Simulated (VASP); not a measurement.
# Ti2C (R-3m) in VASP: settings compared, part 2 of 2

VASP 6.6.1. Earlier steps stand in the parts before.

**3. Relaxation of cell and atoms, PBEsol+U**

INCAR reads:

```
  ALGO = Normal
  EDIFF = 1E-6
  EDIFFG = -0.01
  ENCUT = 600
  GGA = PS
  IBRION = 2
  ISIF = 3
  ISMEAR = -1
  LASPH = True
  LCHARG = False
  LDAU = True
  LDAUJ = 0 0
  LDAUL = 2 -1
  LDAUPRINT = 1
  LDAUTYPE = 2
  LDAUU = 4 0
  LMAXMIX = 4
  LREAL = False
  LWAVE = False
  NELM = 100
  NSW = 40
  PREC = Accurate
  SIGMA = 0.05
```

KPOINTS reads:

```
k-points
0
Gamma
  10 10 10
```

POSCAR reads:

```
Ti2C
1.0
    1.5406981810      0.8895225095      4.8137698526
   -1.5406981810      0.8895225095      4.8137698526
    0.0000000000     -1.7790450191      4.8137698526
Ti C
2 1
Direct
    0.7545021700      0.7545021700      0.7545021700
    0.2454978300      0.2454978300      0.2454978300
    0.5000000000      0.5000000000      0.5000000000
```

Potentials or basis: VASP PAW PBE potentials, release 64 (Ti_sv, C).

Run with:

```
$ cat potpaw_PBE.64/Ti_sv/POTCAR potpaw_PBE.64/C/POTCAR > POTCAR
$ mpirun -np 1 vasp_std > vasp.out
```

OUTCAR:

```text
EDIFF = 1E-6
   EDIFFG = -0.01
   ENCUT = 600
   GGA = PS
   IBRION = 2
   ISIF = 3
   ISMEAR = -1
   LASPH = True
   LREAL = False
   NELM = 100
   NSW = 40
   PREC = Accurate

 ion  position               nearest neighbor table
   1  0.755  0.755  0.755-   3 2.11   3 2.11   3 2.11   2 2.89   2 2.89   2 2.89
   2  0.245  0.245  0.245-   3 2.11   3 2.11   3 2.11   1 2.89   1 2.89   1 2.89
   3  0.500  0.500  0.500-   2 2.11   2 2.11   1 2.11   1 2.11   2 2.11   1 2.11

  LATTYP: Found a trigonal (rhomboedric) cell.
 ALAT       =     5.1319958470
 COS(alpha) =     0.8197428323

  Lattice vectors:

 A1 = (   1.5406981810,   0.8895225095,   4.8137698526)
 A2 = (  -1.5406981810,   0.8895225095,   4.8137698526)
 A3 = (   0.0000000000,  -1.7790450191,   4.8137698526)

Analysis of symmetry for initial positions (statically):
=====================================================================
 Subroutine PRICEL returns:
 Original cell was already a primitive cell.

 Routine SETGRP: Setting up the symmetry group for a
 trigonal (rhombohedral) supercell.

 Subroutine GETGRP returns: Found 12 space group operations
 (whereof 12 operations were pure point group operations)
 out of a pool of 12 trial point group operations.
[... 454 lines left out ...]
  o =  0.2081  v =  0.0000  0.0000  0.0000  0.0000  0.0000  0.0000 -0.7648  0.0000  0.0000 -0.6443      0.0000  0.0000  0.0000  0.0000  0.0000  0.0000  0.0000  0.0000  0.0000  0.0000
  o =  0.2081  v =  0.0000 -0.7648  0.0000  0.0000 -0.6443  0.0000  0.0000  0.0000  0.0000  0.0000      0.0000  0.0000  0.0000  0.0000  0.0000  0.0000  0.0000  0.0000  0.0000  0.0000

--------------------------------------- Ionic step        7  -------------------------------------------

 number of electron      28.0000001 magnetization

 Free energy of the ion-electron system (eV)
  ---------------------------------------------------
  ext. energy  EPLUGINS =         0.00000000
  ---------------------------------------------------
  free energy    TOTEN  =       -22.35676898 eV

  energy without entropy =      -22.33660745  energy(sigma->0) =      -22.34668821

 E-fermi :   8.6236     XC(G=0): -11.9018

 val. band max:        8.6228973131   @ k =   0.5000   0.4000   0.3000
 cond. band min:       8.6237306953   @ k =   0.4000   0.1000  -0.0000
 fundamental gap:      0.0008333822
 Fermi energy:         8.6236295535

 k-point     1 :       0.0000    0.0000    0.0000
  band No.  band energies     occupation
      1     -49.1459      2.00000
      2     -49.0571      2.00000
      3     -25.7485      2.00000
      4     -25.2749      2.00000
      5     -25.2749      2.00000
      6     -25.2467      2.00000
[... 481 lines left out ...]
      5     -25.3942      2.00000
      6     -25.3500      2.00000
[... 10 lines left out ...]
     17      11.0560      0.00000
     18      11.2481      0.00000

 [... further k-points ...]

------------------------ aborting loop because EDIFF is reached ----------------------------------------

  FORCE on cell =-STRESS in cart. coord.  units (eV):
  Direction    XX          YY          ZZ          XY          YZ          ZX
  --------------------------------------------------------------------------------------
  -------------------------------------------------------------------------------------
  Total       -0.0069418     -0.0069418      0.0195193      0.0000000     -0.0000000      0.0000000
  in kB       -0.2749227     -0.2749227      0.7730397      0.0000000     -0.0000000      0.0000000
  external PRESSURE =       0.0743981 kB  Pullay stress =       0.0000000 kB
[... 18 lines left out ...]
  FREE ENERGIE OF THE ION-ELECTRON SYSTEM (eV)
  ---------------------------------------------------
  free  energy   TOTEN  =       -22.3567689792 eV

  energy  without entropy=      -22.3366074499  energy(sigma->0) =      -22.34668821

 reached required accuracy - stopping structural energy minimisation
```

OSZICAR:

```text
N       E                     dE             d eps       ncg     rms          rms(c)
DAV:   1     0.327481104767E+03    0.32748E+03   -0.16478E+04  4176   0.209E+03
DAV:   2     0.123823539232E+02   -0.31510E+03   -0.31058E+03  4184   0.547E+02
[... 61 lines left out ...]
DAV:   1    -0.223568014293E+02   -0.70342E-04   -0.10170E-02  5220   0.211E+00    0.942E-02
DAV:   2    -0.223567867395E+02    0.14690E-04   -0.16500E-03  4302   0.454E-01    0.447E-02
DAV:   3    -0.223567642831E+02    0.22456E-04   -0.18945E-04  6360   0.117E-01    0.148E-02
DAV:   4    -0.223567654406E+02   -0.11576E-05   -0.15329E-05  6668   0.311E-02    0.857E-03
DAV:   5    -0.223567683157E+02   -0.28751E-05   -0.54294E-06  5400   0.156E-02    0.355E-03
DAV:   6    -0.223567689792E+02   -0.66342E-06   -0.83200E-07  2434   0.997E-03
   7 F= -.22356769E+02 E0= -.22346688E+02  d E =-.222860E-04
```

CONTCAR:

```text
Ti2C
   1.00000000000000
     1.5522051810080664    0.8961660790515854    4.8471266652062281
    -1.5522051810080664    0.8961660790515854    4.8471266652062281
     0.0000000000000000   -1.7923321582046112    4.8471266652063560
  Ti              C
     2     1
Direct
     0.7540953774432272    0.7540953774432272    0.7540953774432264
     0.2459046225567729    0.2459046225567729    0.2459046225567737
     0.5000000000000000    0.5000000000000000    0.5000000000000000

  0.00000000E+00  0.00000000E+00  0.00000000E+00
  0.00000000E+00  0.00000000E+00  0.00000000E+00
  0.00000000E+00  0.00000000E+00  0.00000000E+00
```

It took 11 min on 1 thread of Intel Xeon Platinum 8559C (Emerald Rapids), shared host; peak memory 0.31 GiB.

What came out:

| Property | Result |
| --- | --- |
| Free energy | -22.3568 eV |
| Relaxed volume | 13.49 Å³/atom |
| Relaxed cell | a = 5.168 Å, b = 5.168 Å, c = 5.168 Å, α = 34.96°, β = 34.96°, γ = 34.96° |
| Space group after relaxing (to 0.05 Å) | R-3m (No. 166) |
| Energy gained by relaxing | 5.1 meV/atom |
| Ionic steps | 7 |
| Pressure after relaxing | 0.0 GPa |
| Largest force after relaxing | 0.004 eV/Å |
| Band gap on the k mesh | none (metal or under the smearing width) |

Forces in eV/Å, atoms in the order of the input:
```
Ti   0.000  0.000 -0.004
Ti   0.000  0.000  0.004
C    0.000  0.000  0.000
```

Stress tensor (GPa, compression positive):
```
-0.03  0.00  0.00
 0.00 -0.03  0.00
 0.00  0.00  0.08
```

Step by step:
```tsv
step	energy change (eV)	largest force (eV/Å)	pressure (GPa)	volume (Å³)
1	0.0000	0.3729	4.86	39.58
2	0.0252	0.5896	-7.00	41.92
3	-0.0152	0.0205	-0.01	40.45
4	-0.0152	0.0128	0.03	40.43
5	-0.0152	0.0031	0.12	40.44
6	-0.0152	0.0190	0.07	40.48
7	-0.0152	0.0043	0.01	40.46
```

Final structure:
```yaml
crystal:
  lattice:
    - [1.55221, 0.89617, 4.84713]
    - [-1.55221, 0.89617, 4.84713]
    - [0.00000, -1.79233, 4.84713]
  atoms:
    - { symbol: Ti, position: [0.75410, 0.75410, 0.75410] }
    - { symbol: Ti, position: [0.24590, 0.24590, 0.24590] }
    - { symbol: C, position: [0.50000, 0.50000, 0.50000] }
```

Levels at points of the mesh, in eV from the Fermi level:
| k point | band 11 | band 12 | band 13 | band 14 | band 15 | band 16 | band 17 | band 18 |
| --- | --- | --- | --- | --- | --- | --- | --- | --- |
| (0.00, 0.00, 0.00) | -2.62 | -2.56 | -2.56 | 0.59 | 0.59 | 1.19 | 1.90 | 1.90 |
| (0.50, 0.00, 0.00) | -3.15 | -2.54 | -1.32 | -1.20 | -0.02 | 1.79 | 2.64 | 2.93 |
| (0.50, 0.50, 0.00) | -3.11 | -2.67 | -1.55 | -1.26 | 0.67 | 2.52 | 2.81 | 3.11 |
| (0.50, 0.50, 0.50) | -2.42 | -2.42 | -1.01 | 0.20 | 0.93 | 0.93 | 1.76 | 1.76 |

Eigenvalues of the final occupation matrices:
| site | spin | trace | eigenvalues |
| --- | --- | --- | --- |
| site 1 d | 1 | 0.89 | 0.14 0.17 0.17 0.21 0.21 |
| site 1 d | 2 | 0.89 | 0.14 0.17 0.17 0.21 0.21 |
| site 2 d | 1 | 0.89 | 0.14 0.17 0.17 0.21 0.21 |
| site 2 d | 2 | 0.89 | 0.14 0.17 0.17 0.21 0.21 |

Caveat: the PAW data sets were made with another functional, which shifts forces and pressure a little; U without spin polarisation on a metal has little footing; the U is typed as a test and isn't derived for this compound.

**4. Relaxation of cell and atoms, PBEsol+U**

Changes to INCAR since step 3:

```diff
@@ -15,3 +15,3 @@
   LDAUTYPE = 2
-  LDAUU = 4 0
+  LDAUU = 5 0
   LMAXMIX = 4
```

KPOINTS is that of step 3.

POSCAR is that of step 3.

Run with:

```
$ cat potpaw_PBE.64/Ti_sv/POTCAR potpaw_PBE.64/C/POTCAR > POTCAR
$ mpirun -np 1 vasp_std > vasp.out
```

Wall time 12 min (1 thread of Intel Xeon Platinum 8559C (Emerald Rapids), shared host); peak memory 0.34 GiB.

The run converged. Its results:

```yaml
Free_energy: -20.9150 eV
Relaxed_volume: 13.66 Å³/atom
Relaxed_cell: a = 5.191 Å, b = 5.191 Å, c = 5.191 Å, α = 34.95°, β = 34.95°, γ = 34.95°
Space_group_after_relaxing_to_0.05_Å: R-3m (No. 166)
Energy_gained_by_relaxing: 11.1 meV/atom
Ionic_steps: 7
Pressure_after_relaxing: -0.1 GPa
Largest_force_after_relaxing: 0.005 eV/Å
Band_gap_on_the_k_mesh: none (metal or under the smearing width)
```

Forces in eV/Å, atoms in the order of the input:
```
Ti   0.000  0.000  0.005
Ti   0.000  0.000 -0.005
C    0.000  0.000  0.000
```

Stress tensor (GPa, compression positive):
```
-0.12  0.00  0.00
 0.00 -0.12  0.00
 0.00  0.00 -0.03
```

The path:
```tsv
step	energy change (eV)	largest force (eV/Å)	pressure (GPa)	volume (Å³)
1	0.0000	0.5120	7.34	39.58
2	0.0548	0.8469	-9.93	43.15
3	-0.0332	0.0660	0.00	40.89
4	-0.0332	0.0549	0.12	40.86
5	-0.0334	0.0176	0.07	40.92
6	-0.0334	0.0015	0.05	40.95
7	-0.0334	0.0050	-0.09	40.98
```

Final structure:
```yaml
crystal:
  lattice:
    - [1.55873, 0.89994, 4.86914]
    - [-1.55873, 0.89994, 4.86914]
    - [0.00000, -1.79987, 4.86914]
  atoms:
    - { symbol: Ti, position: [0.75410, 0.75410, 0.75410] }
    - { symbol: Ti, position: [0.24590, 0.24590, 0.24590] }
    - { symbol: C, position: [0.50000, 0.50000, 0.50000] }
```

Levels at points of the mesh, in eV from the Fermi level:
| k point | band 11 | band 12 | band 13 | band 14 | band 15 | band 16 | band 17 | band 18 |
| --- | --- | --- | --- | --- | --- | --- | --- | --- |
| (0.00, 0.00, 0.00) | -2.77 | -2.56 | -2.56 | 0.63 | 0.63 | 1.23 | 1.88 | 1.88 |
| (0.50, 0.00, 0.00) | -3.18 | -2.56 | -1.32 | -1.25 | -0.06 | 1.77 | 2.62 | 2.93 |
| (0.50, 0.50, 0.00) | -3.16 | -2.68 | -1.51 | -1.34 | 0.61 | 2.52 | 2.78 | 3.09 |
| (0.50, 0.50, 0.50) | -2.42 | -2.42 | -1.04 | 0.22 | 0.94 | 0.94 | 1.75 | 1.75 |

Eigenvalues of the final occupation matrices:
| site | spin | trace | eigenvalues |
| --- | --- | --- | --- |
| site 1 d | 1 | 0.87 | 0.13 0.16 0.16 0.20 0.20 |
| site 1 d | 2 | 0.87 | 0.13 0.16 0.16 0.20 0.20 |
| site 2 d | 1 | 0.87 | 0.13 0.16 0.16 0.20 0.20 |
| site 2 d | 2 | 0.87 | 0.13 0.16 0.16 0.20 0.20 |

Caveat: the PAW data sets were made with another functional, which shifts forces and pressure a little; U without spin polarisation on a metal has little footing; the U is typed as a test and isn't derived for this compound.

**5. Single point, LDA**

INCAR reads:

```
PREC = Accurate
ENCUT = 900
EDIFF = 1E-8
ISMEAR = -1
SIGMA = 0.1
LREAL = False
LASPH = True
NELM = 100
ALGO = Normal
ISIF = 2
LWAVE = False
LCHARG = False
NBANDS = 21
ADDGRID = False
```

KPOINTS reads:

```
regular mesh
0
Gamma
  15 15 15
```

POSCAR is that of step 4.

Potentials or basis: VASP PAW LDA potentials, release 64 (Ti_sv, C).

Run with:

```
$ cat potpaw_LDA.64/Ti_sv/POTCAR potpaw_LDA.64/C/POTCAR > POTCAR
$ mpirun -np 1 vasp_std > vasp.out
```

It took 19 min on 1 thread of Intel Xeon Platinum 8488C (Sapphire Rapids), shared host; peak memory 0.72 GiB.

It converged, with:

```yaml
Free_energy: -29.3228 eV
Pressure: -8.6 GPa
Largest_force: 0.329 eV/Å
Band_gap_on_the_k_mesh: none (metal or under the smearing width)
```

Forces on the atoms (eV/Å):
```
Ti   0.000  0.000  0.329
Ti   0.000  0.000 -0.329
C    0.000  0.000  0.000
```

Stress tensor (GPa, compression positive):
```
-8.92  0.00  0.00
 0.00 -8.92  0.00
 0.00  0.00 -8.06
```

Levels at points of the mesh, in eV from the Fermi level:
```csv
k point,band 11,band 12,band 13,band 14,band 15,band 16,band 17,band 18
"(0.00, 0.00, 0.00)",-2.51,-2.51,-1.88,0.48,0.48,1.00,1.93,1.93
```

**6. Overview**

```csv
task,level,potentials or basis,U,cell,k mesh,cutoff (eV),smearing,gap on the mesh (eV),pressure (GPa),relaxed volume (Å³/atom)
relaxation of cell and atoms,PBEsol+U,"VASP PAW PBE potentials, release 64 (Ti_sv, C)",Ti d U = 3 eV,relaxed,10 × 10 × 10,600,fermi-dirac 0.05 eV,none,0.0,13.32
relaxation of cell and atoms,PBEsol+U,"VASP PAW PBE potentials, release 64 (Ti_sv, C)",Ti d U = 4 eV,relaxed,10 × 10 × 10,600,fermi-dirac 0.05 eV,none,0.0,13.49
relaxation of cell and atoms,PBEsol+U,"VASP PAW PBE potentials, release 64 (Ti_sv, C)",Ti d U = 5 eV,relaxed,10 × 10 × 10,600,fermi-dirac 0.05 eV,none,-0.1,13.66
single point,LDA,"VASP PAW LDA potentials, release 64 (Ti_sv, C)",-,as given,15 × 15 × 15,900,fermi-dirac 0.1 eV,none,-8.6,-
```

Alike in all rows: no spin polarisation.

Caveats: the PAW data sets were made with another functional, which shifts forces and pressure a little (some runs); U without spin polarisation on a metal has little footing (some runs); the U is typed as a test and isn't derived for this compound (some runs).

Total energies depend on the potentials used, so only differences within one code and one set of settings carry meaning.
